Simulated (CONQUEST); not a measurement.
Runs of CONQUEST 1.3 on NiPt. The structure is tetragonal, space group P4/mmm (No. 123). Conventional cell: a = 2.710 Å, b = 2.710 Å, c = 3.578 Å, α = 90.00°, β = 90.00°, γ = 90.00°. Around Pt (site symmetry 4/mmm) lie 8 Ni at 2.62 Å and 4 Pt at 2.71 Å. Ni (site symmetry 4/mmm) has 8 Pt at 2.62 Å and 4 Ni at 2.71 Å as nearest neighbours. The cell comes from a database or a generator and needn't be the stable form of this composition.

| task | level | potentials or basis | cell | k mesh | smearing | other keys | gap on the mesh (eV) | pressure (GPa) | moment (μB) |
| --- | --- | --- | --- | --- | --- | --- | --- | --- | --- |
| single point | revPBE | PseudoDojo NC PBE, DZ, grid cutoff 100 Ha | as given | 8 × 8 × 6 | fermi-dirac 0.05 eV | - | none | (a) | 1.13 |
| band structure | B86bPBE | PseudoDojo NC PBE, SZP, grid cutoff 60 Ha | atoms moved at random, drawn with an rms of 0.05 Å | 7 × 7 × 6 | methfessel-paxton of order 2 0.1 eV | SC.LateStageReset = 10; General.PartitionMethod = Hilbert | - | - | 1.34 |
| single point | PBE | PseudoDojo NC PBE, DZP, grid cutoff 150 Ha | as given | 8 × 8 × 6 | fermi-dirac 0.05 eV | - | none | 7.9 | 1.20 |
| single point | PBE | PseudoDojo NC PBE, DZP, grid cutoff 150 Ha | atoms moved at random, drawn with an rms of 0.05 Å | 8 × 8 × 6 | fermi-dirac 0.05 eV | - | none | 7.9 | 1.20 |

Alike in all rows: spin collinear, ferromagnetic start.

Task: Fill in the values left out.

Result: (a) 5.5.

Caveats: the basis of atomic orbitals isn't converged, which shifts pressures, moduli and gaps; the potentials were made for another functional, which shifts forces and pressure (some runs); the atomic basis is small (some runs); spin-orbit coupling is left out, which moves the levels of the heavy elements (some runs).

A k mesh can miss the band edges, and the runs leave out spin-orbit coupling on Pt.

A gap of «none» marks a metal or a gap under the smearing width.

Wall-clock times: B86bPBE band structure, 3.4 s on one thread of AMD EPYC 9R45 (Zen 5); revPBE single point, 98 s on one thread of AMD EPYC 9R45 (Zen 5); PBE single point (2 runs), 9.4 to 9.6 min each on one thread of AMD EPYC 7571. Launch command of the longest: `Conquest`. Each time covers all that its run computed. The hosts were shared, so the times are rough.
